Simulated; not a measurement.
## Li2BPCO7: ¹⁷O NMR of the central transition

Cell: a computed structure from the Materials Project (it need not be an observed phase), taken as it stands.

Space group P2_1/m (No. 11); a = 5.4089, b = 5.0594, c = 9.4285 Å, β = 101.91°.

```csv
site,Wyckoff,site symmetry,x,y,z
Li,4f,1,0.3112,0.0015,0.2050
B,2e,m,0.9378,0.2500,0.3343
P,2e,m,0.7077,0.7500,0.4197
C,2e,m,0.7314,0.2500,0.0758
O11,2e,m,0.2380,0.7500,0.0535
O12,2e,m,0.9551,0.2500,0.1790
O13,2e,m,0.5238,0.2500,0.1174
O14,4f,1,0.8169,0.4975,0.3640
O16,2e,m,0.2080,0.2500,0.4096
O17,2e,m,0.4248,0.7500,0.3669
```

One atom of each set is listed.

Computed with an electronic-structure code: DFT, PBE, plane waves and PAW, scalar-relativistic, 420 eV cutoff, Γ-centred 4×5×3 k-points, Fermi–Dirac smearing 0.02 eV.

¹⁷O has I = 5/2 and Q = -25.58 mb (Pyykkö 2018); at 18.8 T its Larmor frequency is ν₀ = 108.6 MHz. Only the quadrupole interaction is simulated: positions count from each site's isotropic chemical shift, and J coupling is left out, as are shift anisotropy and dipolar coupling, which fast spinning averages.

**Question.** Simulate the second-order pattern (fast magic-angle spinning, Gaussian broadening 0.4 kHz) of site O14 (1 B at 1.47 Å, 1 P at 1.54 Å, angle 171°; also 2 Li at 2.83–3.32 Å).

**Answer.** The calculation gives C_Q = -9.32 MHz and η = 0.06, so ν_Q = 1.40 MHz and the centre of gravity lies at -44.3 ppm (-4.81 kHz).

offset (kHz), height and a bar:
```
   -12.45          0 
   -11.95          3 #
   -11.45          5 ##
   -10.95          5 ##
   -10.45          6 ##
    -9.95          6 ##
    -9.45          6 ##
    -8.95          6 ##
    -8.45          7 ##
    -7.95         15 #####
    -7.45         73 ######################
    -6.95         62 ###################
    -6.45         46 ##############
    -5.95         41 ############
    -5.45         39 ############
    -4.95         38 ############
    -4.45         39 ############
    -3.94         41 ############
    -3.44         44 #############
    -2.94         51 ###############
    -2.44         67 ####################
    -1.94        100 ##############################
    -1.44         34 ##########
    -0.94          0
```

At O14 V_zz points along the line of its two bonds (within 4°).

The largest force is 0.3 eV/Å, so the atoms aren't at the calculated equilibrium and relaxing them would move these values.

Timing: the run behind this (24 atoms in its input) needed 29 s (wall time) on one thread of Intel Xeon 6975P-C (Granite Rapids). Command: `dft run input.yaml --threads 1 --pin off --max-ram 2560MiB --backend cpu --events-out ev --progress --plain --runs-dir out`. The host was shared with other jobs. The program was a development build.
